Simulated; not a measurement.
Runs of the program on PtS2. It takes space group P-3m1 (No. 164, trigonal). The conventional cell has a = 3.543 Å, b = 3.543 Å, c = 5.039 Å, α = 90.00°, β = 90.00°, γ = 120.00°. Pt (site symmetry -3m) has 6 S at 2.34 Å as nearest neighbours. Around S (site symmetry 3m) lie 3 Pt at 2.34 Å.

| task | level | spin | cell | k mesh | cutoff (eV) | points for each segment of the path | gap on the mesh (eV) | pressure (GPa) | relaxed volume (Å³/atom) |
| --- | --- | --- | --- | --- | --- | --- | --- | --- | --- |
| band structure | r2SCAN | SOC, no magnetisation | as given | 7 × 7 × 4 | 500 | 14 | 1.06 | 9.2 | - |
| relaxation of cell and atoms | PBEsol+D4 | off | relaxed | 9 × 9 × 5 | 420 | - | - | 0.0 | 16.44 |
| relaxation of cell and atoms | HSE06 | off | relaxed | 6 × 6 × 4 | 420 | - | 2.79 | 0.0 | (b) |
| relaxation of cell and atoms | RPBE+D3(BJ) | off | relaxed | 9 × 9 × 5 | 420 | - | - | 0.0 | (a) |
| relaxation of cell and atoms | RPBE+D4 | off | relaxed | 9 × 9 × 5 | 420 | - | - | 0.0 | 16.34 |

Alike in all rows: potentials or basis built-in PAW; smearing fermi-dirac 0.05 eV.

Question: Estimate the missing entries.

Answer: (a) 14.15; (b) 23.47.

Caveats: the PAW data sets come from PBE, with cores solved anew for the run's functional, which leaves a small shift of forces and pressure; the plane-wave basis is chosen anew once the cell has moved, so the energies of steps on either side of that aren't comparable (some runs); the volume moved by over 15 % (some runs); forces of over 1 eV/Å show positions far from the minimum, so gaps and moduli don't describe the material at rest (some runs); spin-orbit coupling is left out, which moves the levels of the heavy elements (some runs); this functional lacks dispersion, which binds the layers, so the pressure and a relaxed spacing across them are unreliable, and here the layers came unbound (some runs); the volume moved by -23 % from the deposited cell, more than functionals usually miss (some runs).

A k mesh can miss the band edges, and rows without SOC leave out spin-orbit coupling on Pt.

Runs at the PBE level aren't shown here.

Wall time of the runs with 3 atoms in the input: PBEsol+D4 cell relaxation, 11 s on 2 threads; RPBE+D4 cell relaxation, 11 s on 2 threads; RPBE+D3(BJ) cell relaxation, 12 s on 2 threads; r2SCAN band structure with spin-orbit coupling, 21 s on 2 threads; HSE06 cell relaxation, 3.7 min on one NVIDIA H100 GPU, with 2 threads. They ran on 2 threads of various AMD EPYC and Intel Xeon processors, plus one NVIDIA H100 GPU for one of the runs. The times give a sense of scale, and aren't a controlled comparison. The hosts were shared with other jobs. The program was a development build.
